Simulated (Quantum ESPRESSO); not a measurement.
# SrNbO3 (Pm-3m) in Quantum ESPRESSO: convergence with wavefunction cutoff

Aim: find how far wavefunction cutoff must go before the results for SrNbO3 settle, at PBE. This setting moves, with any that are tied to it; all else stays.

Program: Quantum ESPRESSO 7.5. These are calculated values, not measurements. Logs are shortened: lines on timing, memory, paths and dates and some standing lists are left out, and cuts for length are marked.

## 1. The crystal as given

Symmetry: Pm-3m, No. 221, cubic system. Conventional cell: a = 4.070 Å, b = 4.070 Å, c = 4.070 Å, α = 90.00°, β = 90.00°, γ = 90.00°. Nb (site symmetry m-3m) has 6 O at 2.03 Å as nearest neighbours. Sr (site symmetry m-3m) has 12 O at 2.88 Å as nearest neighbours. Around O (site symmetry 4/mmm) lie 2 Nb at 2.03 Å.

The cell comes from a database or a generator and needn't be the stable form of this composition.

## 2. With wavefunction cutoff 22 Ry

Contents of pw.in:

```
&CONTROL
  calculation = 'scf'
  prefix = 'pwscf'
  outdir = './tmp'
  pseudo_dir = './pseudo'
  tprnfor = .true.
  tstress = .true.
  disk_io = 'nowf'
/
&SYSTEM
  ibrav = 0
  nat = 5
  ntyp = 3
  ecutwfc = 22
  ecutrho = 440
  nbnd = 29
  occupations = 'smearing'
  smearing = 'fd'
  degauss = 0.00734986
/
&ELECTRONS
  conv_thr = 1d-09
  electron_maxstep = 120
  mixing_beta = 0.5
/
ATOMIC_SPECIES
Nb    92.9064 Nb.pbe-spn-kjpaw_psl.0.3.0.UPF
Sr    87.6200 Sr_pbe_v1.uspp.F.UPF
O     15.9990 O.pbe-n-kjpaw_psl.0.1.UPF
CELL_PARAMETERS angstrom
   4.0696897567    0.0000000000    0.0000000000
   0.0000000000    4.0696897567    0.0000000000
   0.0000000000    0.0000000000    4.0696897567
ATOMIC_POSITIONS crystal
Nb     0.0000000000    0.0000000000    0.0000000000
Sr     0.5000000000    0.5000000000    0.5000000000
O      0.5000000000    0.0000000000    0.0000000000
O      0.0000000000    0.0000000000    0.5000000000
O      0.0000000000    0.5000000000    0.0000000000
K_POINTS automatic
7 7 7 0 0 0
```

Potentials or basis: SSSP 1.3 efficiency PBE.

The run is started by

```
$ OMP_NUM_THREADS=1 pw.x -in pw.in > pw.out
```

pw.out:

```text
This program is part of the open-source Quantum ESPRESSO suite
     for quantum simulation of materials; please cite
         "P. Giannozzi et al., J. Phys.:Condens. Matter 21 395502 (2009);
         "P. Giannozzi et al., J. Phys.:Condens. Matter 29 465901 (2017);
         "P. Giannozzi et al., J. Chem. Phys. 152 154105 (2020);
     in publications or presentations arising from this work. More details at

     file Nb.pbe-spn-kjpaw_psl.0.3.0.UPF: wavefunction(s)  4S 4P renormalized
     file O.pbe-n-kjpaw_psl.0.1.UPF: wavefunction(s)  2P renormalized
     Message from routine setup:
     using ibrav=0 with symmetry is DISCOURAGED, use correct ibrav instead

     G-vector sticks info
     --------------------
     sticks:   dense  smooth     PW     G-vecs:    dense   smooth      PW
     Sum        2077     421    137                71015     6355    1189

     Using Slab Decomposition

     bravais-lattice index     =            0
     lattice parameter (alat)  =       7.6906  a.u.
     unit-cell volume          =     454.8629 (a.u.)^3
     number of atoms/cell      =            5
     number of atomic types    =            3
     number of electrons       =        41.00
     number of Kohn-Sham states=           29
     kinetic-energy cutoff     =      22.0000  Ry
     charge density cutoff     =     440.0000  Ry
     scf convergence threshold =      1.0E-09
     mixing beta               =       0.5000
     number of iterations used =            8  plain     mixing
     Exchange-correlation= SLA  PW   PBX  PBC
                           (   1   4   3   4   0   0   0)

     celldm(1)=   7.690599  celldm(2)=   0.000000  celldm(3)=   0.000000
     celldm(4)=   0.000000  celldm(5)=   0.000000  celldm(6)=   0.000000

     crystal axes: (cart. coord. in units of alat)
               a(1) = (   1.000000   0.000000   0.000000 )
               a(2) = (   0.000000   1.000000   0.000000 )
               a(3) = (   0.000000   0.000000   1.000000 )

     reciprocal axes: (cart. coord. in units 2 pi/alat)
[... 95 lines left out ...]

     Self-consistent Calculation

     iteration #  1     ecut=    22.00 Ry     beta= 0.50
     Davidson diagonalization with overlap
     ethr =  1.00E-02,  avg # of iterations =  2.0

     negative rho (up, down):  6.357E-02 0.000E+00
[... 28 lines left out ...]
     total energy              =    -528.64241964 Ry
     estimated scf accuracy    <       0.00054132 Ry

     iteration #  5     ecut=    22.00 Ry     beta= 0.50
     Davidson diagonalization with overlap
     c_bands:  1 eigenvalues not converged
     ethr =  1.32E-06,  avg # of iterations =  7.2

     negative rho (up, down):  6.573E-02 0.000E+00

     total energy              =    -528.64254647 Ry
     estimated scf accuracy    <       0.00009434 Ry
[... 37 lines left out ...]
     iteration # 10     ecut=    22.00 Ry     beta= 0.50
     Davidson diagonalization with overlap
     ethr =  3.45E-12,  avg # of iterations =  2.9

     negative rho (up, down):  6.571E-02 0.000E+00

     End of self-consistent calculation

          k = 0.0000 0.0000 0.0000 (   751 PWs)   bands (ev):

   -44.0214 -23.0912 -20.0149 -20.0149 -20.0149  -8.0821  -7.6079  -7.6079
    -5.0607  -5.0607  -5.0607   7.8000   7.8000   7.8000   8.9913   8.9913
     8.9913   9.7737   9.7737   9.7737  12.3696  12.3696  12.3696  14.7289
    15.1500  15.1500  16.2997  16.2997  18.3370
[... 129 lines left out ...]
   -44.0196 -23.0595 -20.1692 -20.1692 -20.1629  -6.9338  -6.8744  -6.8744
    -5.2122  -5.2122  -5.1614   5.7280   5.7280   5.7442   6.0861   6.1527
     6.1527   9.8894   9.9151   9.9151  15.8028  15.9335  15.9335  16.6106
    16.6106  16.7524  18.9142  18.9142  19.0635

     the Fermi energy is    13.4185 ev

!    total energy              =    -528.64256609 Ry
     estimated scf accuracy    <          6.4E-11 Ry
     smearing contrib. (-TS)   =      -0.00208507 Ry
     internal energy E=F+TS    =    -528.64048102 Ry

     The total energy is F=E-TS. E is the sum of the following terms:
     one-electron contribution =     -62.04294504 Ry
     hartree contribution      =      55.40866376 Ry
     xc contribution           =     -69.32101569 Ry
     ewald contribution        =    -215.66502317 Ry
     one-center paw contrib.   =    -237.02016087 Ry

     convergence has been achieved in  10 iterations

     negative rho (up, down):  6.571E-02 0.000E+00

     Forces acting on atoms (cartesian axes, Ry/au):

     atom    1 type  1   force =     0.00000000    0.00000000    0.00000000
     atom    2 type  2   force =     0.00000000    0.00000000    0.00000000
     atom    3 type  3   force =     0.00000000    0.00000000    0.00000000
     atom    4 type  3   force =     0.00000000    0.00000000    0.00000000
     atom    5 type  3   force =     0.00000000    0.00000000    0.00000000

     Total force =     0.000000     Total SCF correction =     0.000000

     Computing stress (Cartesian axis) and pressure

     negative rho (up, down):  6.571E-02 0.000E+00
          total   stress  (Ry/bohr**3)                   (kbar)     P=    -1403.33
  -0.00953962   0.00000000   0.00000000        -1403.33        0.00        0.00
   0.00000000  -0.00953962   0.00000000            0.00    -1403.33        0.00
   0.00000000   0.00000000  -0.00953962            0.00        0.00    -1403.33

=------------------------------------------------------------------------------=
   JOB DONE.
=------------------------------------------------------------------------------=
```

Wall time 29 s (1 thread of Arm Neoverse V1, shared host); peak memory 0.29 GiB.

Results:

```
Free energy            : -7192.5485 eV
Pressure               : -140.3 GPa
Band gap on the k mesh : none (metal or under the smearing width)
```

## 3. With wavefunction cutoff 28 Ry

pw.in: that of step 2 with these lines changed.

```diff
@@ -13,3 +13,3 @@
   ntyp = 3
-  ecutwfc = 22
+  ecutwfc = 28
   ecutrho = 440
```

Potentials or basis: SSSP 1.3 efficiency PBE.

The run is started by

```
$ OMP_NUM_THREADS=1 pw.x -in pw.in > pw.out
```

Wall time 35 s (1 thread of Arm Neoverse V1, shared host); peak memory 0.29 GiB.

What came out:

| Item | Value |
| --- | --- |
| Free energy | -7206.9554 eV |
| Pressure | -48.9 GPa |
| Band gap on the k mesh | none (metal or under the smearing width) |

## 4. With wavefunction cutoff 33 Ry

pw.in: that of step 3 with these lines changed.

```diff
@@ -13,3 +13,3 @@
   ntyp = 3
-  ecutwfc = 28
+  ecutwfc = 33
   ecutrho = 440
```

The run is started by

```
$ OMP_NUM_THREADS=1 pw.x -in pw.in > pw.out
```

Run time: 44 s. Hardware: 1 thread of Arm Neoverse V1, shared host; peak memory 0.29 GiB.

Results:

```yaml
Free_energy: -7210.1520 eV
Pressure: -17.9 GPa
Band_gap_on_the_k_mesh: none (metal or under the smearing width)
```

## 5. With wavefunction cutoff 38 Ry

pw.in: that of step 4 with these lines changed.

```diff
@@ -13,3 +13,3 @@
   ntyp = 3
-  ecutwfc = 33
+  ecutwfc = 38
   ecutrho = 440
```

The run is started by

```
$ OMP_NUM_THREADS=1 pw.x -in pw.in > pw.out
```

It took 41 s on 1 thread of Arm Neoverse V1, shared host; peak memory 0.3 GiB.

Results:

```
Free energy            : -7211.0548 eV
Pressure               : -5.7 GPa
Band gap on the k mesh : none (metal or under the smearing width)
```

## 6. With wavefunction cutoff 44 Ry

pw.in: that of step 5 with these lines changed.

```diff
@@ -13,3 +13,3 @@
   ntyp = 3
-  ecutwfc = 38
+  ecutwfc = 44
   ecutrho = 440
```

Potentials or basis: SSSP 1.3 efficiency PBE.

The run is started by

```
$ OMP_NUM_THREADS=1 pw.x -in pw.in > pw.out
```

Wall time 58 s (1 thread of Arm Neoverse V1, shared host); peak memory 0.3 GiB.

Results (log left out):

```
Free energy            : -7211.2743 eV
Pressure               : -1.5 GPa
Band gap on the k mesh : none (metal or under the smearing width)
```

## 7. With wavefunction cutoff 50 Ry

pw.in: that of step 6 with these lines changed.

```diff
@@ -13,3 +13,3 @@
   ntyp = 3
-  ecutwfc = 44
+  ecutwfc = 50
   ecutrho = 440
```

The run is started by

```
$ OMP_NUM_THREADS=1 pw.x -in pw.in > pw.out
```

Run time: 52 s. Hardware: 1 thread of Arm Neoverse V1, shared host; peak memory 0.31 GiB.

It converged, with:

```
Free energy            : -7211.3000 eV
Pressure               : -0.9 GPa
Band gap on the k mesh : none (metal or under the smearing width)
```

## 8. With wavefunction cutoff 55 Ry

pw.in: that of step 7 with these lines changed.

```diff
@@ -13,3 +13,3 @@
   ntyp = 3
-  ecutwfc = 50
+  ecutwfc = 55
   ecutrho = 440
```

The run is started by

```
$ OMP_NUM_THREADS=1 pw.x -in pw.in > pw.out
```

It took 66 s on 1 thread of Arm Neoverse V1, shared host; peak memory 0.31 GiB.

It converged, with:

* Free energy: -7211.3095 eV
* Pressure: -1.0 GPa
* Band gap on the k mesh: none (metal or under the smearing width)

## 9. With wavefunction cutoff 66 Ry

pw.in: that of step 8 with these lines changed.

```diff
@@ -13,4 +13,4 @@
   ntyp = 3
-  ecutwfc = 55
-  ecutrho = 440
+  ecutwfc = 66
+  ecutrho = 528
   nbnd = 29
```

Potentials or basis: SSSP 1.3 efficiency PBE.

The run is started by

```
$ OMP_NUM_THREADS=1 pw.x -in pw.in > pw.out
```

It took 67 s on 1 thread of Arm Neoverse V1, shared host; peak memory 0.4 GiB.

Results (log left out):

```yaml
Free_energy: -7211.3435 eV
Pressure: -1.1 GPa
Band_gap_on_the_k_mesh: none (metal or under the smearing width)
```

## 10. With wavefunction cutoff 82 Ry

pw.in: that of step 9 with these lines changed.

```diff
@@ -13,4 +13,4 @@
   ntyp = 3
-  ecutwfc = 66
-  ecutrho = 528
+  ecutwfc = 82
+  ecutrho = 656
   nbnd = 29
```

The run is started by

```
$ OMP_NUM_THREADS=1 pw.x -in pw.in > pw.out
```

It took 1.8 min on 1 thread of Arm Neoverse V1, shared host; peak memory 0.54 GiB.

It converged, with:

```
Free energy            : -7211.3687 eV
Pressure               : -0.8 GPa
Band gap on the k mesh : none (metal or under the smearing width)
```

## 11. Summary

```csv
wavefunction cutoff,"energy less the tightest run, at zero smearing (meV/atom)",pressure (GPa),SCF cycles,CPU time (s),peak memory (GiB)
22 Ry,3764.03,-140.33,10,29,0.29
28 Ry,882.65,-48.87,13,35,0.29
33 Ry,243.33,-17.86,14,44,0.29
38 Ry,62.78,-5.74,13,41,0.3
44 Ry,18.88,-1.51,14,58,0.3
50 Ry,13.74,-0.88,12,52,0.31
55 Ry,11.85,-0.96,14,66,0.31
66 Ry,5.05,-1.07,12,67,0.4
82 Ry,0.00,-0.81,14,110,0.54
```

Not settled before the last step: the energy (to 1 meV/atom), the pressure (to 0.1 GPa). The tightest run that finished is the yardstick and may itself not be fully converged.

Caveats: an odd number of electrons without spin polarisation forces a metal; a magnetic or distorted state may lie lower.
